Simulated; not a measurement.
Debugging an equation of state with a fit of KNbO3, space group Pm-3m (the Python package of the program (0.2.0)).

`knbo3.py`
```python
"""Equation of state of KNbO3."""

import dft as az
import numpy as np

VECTORS = np.array([
    [4.02918, 0.0, 0.0],
    [0.0, 4.02918, 0.0],
    [0.0, 0.0, 4.02918],
])
SITES = [
    ("K", [0.0, 0.0, 0.0]),
    ("Nb", [0.5, 0.5, 0.5]),
    ("O", [0.0, 0.5, 0.5]),
    ("O", [0.5, 0.0, 0.5]),
    ("O", [0.5, 0.5, 0.0]),
]


def crystal_on(cell):
    crystal = az.Crystal(lattice=az.Lattice.of(cell))
    for symbol, position in SITES:
        crystal = crystal.atom(symbol, position)
    return crystal


def main() -> None:
    # scale the volume, keep shape and fractions
    volumes, energies = [], []
    for scale in np.linspace(0.92, 1.08, 7):
        cell = VECTORS * scale ** (1 / 3)
        model = crystal_on(cell).calculation()
        model = model.functional("lda")
        model = model.basis(550)
        model = model.pseudopotentials("paw")
        model = model.occupations("Fermi-Dirac", width=0.02)
        model = model.kpoints(6, 6, 6)
        data = model.run(threads=1, pin="off").report()
        volumes.append(abs(np.linalg.det(cell)) / len(SITES))
        energies.append(data["free_energy_ev"] / len(SITES))
        print(f"V = {volumes[-1]:8.4f} A^3/atom  F = {energies[-1]:.5f} eV/atom")

    # third-order Birch-Murnaghan: a cubic in V^(-2/3)
    x = np.array(volumes) ** (-2 / 3)
    poly = np.polynomial.Polynomial.fit(x, energies, 3).convert()
    roots = poly.deriv().roots()
    x0 = min((r.real for r in roots if abs(r.imag) < 1e-9 and poly.deriv(2)(r.real) > 0), key=lambda r: abs(r - x.mean()))
    v0 = x0 ** -1.5
    b0 = 4 / 9 * poly.deriv(2)(x0) * v0 ** (-7 / 3) * 160.21766
    b1 = 4 + 2 / 3 * x0 * poly.deriv(3)(x0) / poly.deriv(2)(x0)
    print(f"V0 = {v0:.4f} A^3/atom, B0 = {b0:.1f} GPa, dB/dP = {b1:.2f}")


if __name__ == "__main__":
    main()
```

Running `python knbo3.py` prints:
```text
Traceback (most recent call last):
  File "knbo3.py", line 55, in <module>
    main()
    ~~~~^^
  File "knbo3.py", line 38, in main
    data = model.run(threads=1, pin="off").report()
TypeError: 'dict' object is not callable
```

Why does it end like this?

The fault: report is a dict, not a method. Mended:

```diff
--- before
+++ after
@@ -37,3 +37,3 @@
         model = model.kpoints(6, 6, 6)
-        data = model.run(threads=1, pin="off").report()
+        data = model.run(threads=1, pin="off").report
         volumes.append(abs(np.linalg.det(cell)) / len(SITES))
```

With that change:

```console
$ python knbo3.py
V =  12.0356 A^3/atom  F = -1522.05698 eV/atom
V =  12.3845 A^3/atom  F = -1522.06266 eV/atom
V =  12.7333 A^3/atom  F = -1522.05583 eV/atom
V =  13.0822 A^3/atom  F = -1522.03830 eV/atom
V =  13.4310 A^3/atom  F = -1522.01160 eV/atom
V =  13.7799 A^3/atom  F = -1521.97707 eV/atom
V =  14.1288 A^3/atom  F = -1521.93586 eV/atom
V0 = 12.3594 A^3/atom, B0 = 205.4 GPa, dB/dP = 4.54
```

Caveats:
- Total energies depend on the potentials; only differences at equal settings carry meaning.
- Spin is left out of this run.
- This is a high-temperature or high-pressure form, not the ambient phase.
- The structure comes from a database of computed cells and needn't be a stable or known phase.
- It ran for 12 s on 1 thread of Arm Neoverse V2 (shared host), peak memory 0.42 GiB.
